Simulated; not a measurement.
Input deck for the program, then the block of the output on the nuclei.

The cell is a Materials Project structure (computed, not necessarily an observed phase), taken as it stands.

```yaml
crystal:
  lattice:
    - [5.43793, -3.751962, 0.0]
    - [5.43793, 3.751962, 0.0]
    - [-2.694271, 0.0, 9.179471]
  atoms:
    - { symbol: Ru, position: [0.936603, 0.936603, 0.788706] }
    - { symbol: Ru, position: [0.063397, 0.063397, 0.211294] }
    - { symbol: C, position: [0.278556, 0.90893, 0.352248] }
    - { symbol: C, position: [0.90893, 0.278556, 0.352248] }
    - { symbol: C, position: [0.721444, 0.09107, 0.647752] }
    - { symbol: C, position: [0.237772, 0.237772, 0.202393] }
    - { symbol: C, position: [0.09107, 0.721444, 0.647752] }
    - { symbol: C, position: [0.762228, 0.762228, 0.797607] }
    - { symbol: Br, position: [0.171038, 0.171038, 0.774466] }
    - { symbol: Br, position: [0.237258, 0.762742, 0.0] }
    - { symbol: Br, position: [0.828962, 0.828962, 0.225534] }
    - { symbol: Br, position: [0.762742, 0.237258, 0.0] }
    - { symbol: O, position: [0.344389, 0.344389, 0.205543] }
    - { symbol: O, position: [0.655611, 0.655611, 0.794457] }
    - { symbol: O, position: [0.590186, 0.19126, 0.565404] }
    - { symbol: O, position: [0.19126, 0.590186, 0.565404] }
    - { symbol: O, position: [0.80874, 0.409814, 0.434596] }
    - { symbol: O, position: [0.409814, 0.80874, 0.434596] }
kpoints:
  mp_grid: { grid: [5, 5, 4] }
scf:
  occupations: { method: fermi_dirac, width: 0.05 }
hamiltonian:
  xc: r2scan
  pseudopotentials: { kind: paw }
output:
  forces: true
  stress: true
  populations: true
  efg:
    quadrupole_moments_barn: { Ru: 0.079, Br: 0.2579, O: -0.02558 }
    contact_densities: true
  write_density: true
  write_potential: true
  elf: true
  volumetric_format: npy
```

```sh
dft run input.yaml --threads 1 --pin off --max-ram 2560MiB --backend cpu --events-out ev --progress --plain --runs-dir out
```

Of the output, the block on the nuclei alone is shown; the set-up, the SCF iterations, energies, forces and stress are cut. One atom of each set with nearly equal values is shown.

```
--- PAW observables at the nuclei: V_zz in 10²¹ V/m², potentials from the cell's mean, atoms counted from 1 ---
  atom   1  Ru V_zz =    -5.659661   η = 0.0818   by run symmetry: allowed   C_q = -10.8112 MHz
            electrostatic potential = -6782.178229 V   contact ρ = 718989.279932 e/Å³
  atom   3  C  V_zz =    -6.455628   η = 0.0035   by run symmetry: allowed
            electrostatic potential = -407.011445 V   contact ρ = 869.965310 e/Å³
  atom   6  C  V_zz =    -6.565113   η = 0.0061   by run symmetry: allowed
            electrostatic potential = -407.232685 V   contact ρ = 870.046848 e/Å³
  atom   9  Br V_zz =   +43.963428   η = 0.0511   by run symmetry: allowed   C_q = +274.1557 MHz
            electrostatic potential = -4904.666046 V   contact ρ = 293000.462281 e/Å³
  atom  10  Br V_zz =   -39.348459   η = 0.3895   by run symmetry: allowed   C_q = -245.3768 MHz
            electrostatic potential = -4903.623029 V   contact ρ = 293002.768761 e/Å³
  atom  13  O  V_zz =    -1.557657   η = 0.0988   by run symmetry: allowed   C_q = +0.9634 MHz
            electrostatic potential = -615.369095 V   contact ρ = 2155.950364 e/Å³
  atom  15  O  V_zz =    -1.155649   η = 0.5779   by run symmetry: allowed   C_q = +0.7148 MHz
            electrostatic potential = -615.190899 V   contact ρ = 2155.869717 e/Å³
```

Hardware: 1 thread of Arm Neoverse V2 (aarch64; 8 cores open to the job, memory cap 2.5 GiB, no GPU), a shared host with a load of 0.7 a core. Wall time 3 min, CPU time 3 min, peak memory 1.8 GiB.

The largest force is 1.9 eV/Å, so the atoms aren't at the calculated equilibrium and relaxing them would move these values. Without spin–orbit coupling (the program notes it for Ru) the gradients can shift by some per cent, and by up to a factor of two, as the program warns. With these PAW files V_zz is typically within 2 to 3 % of all-electron values, but misses above 10 % occur on Ru.
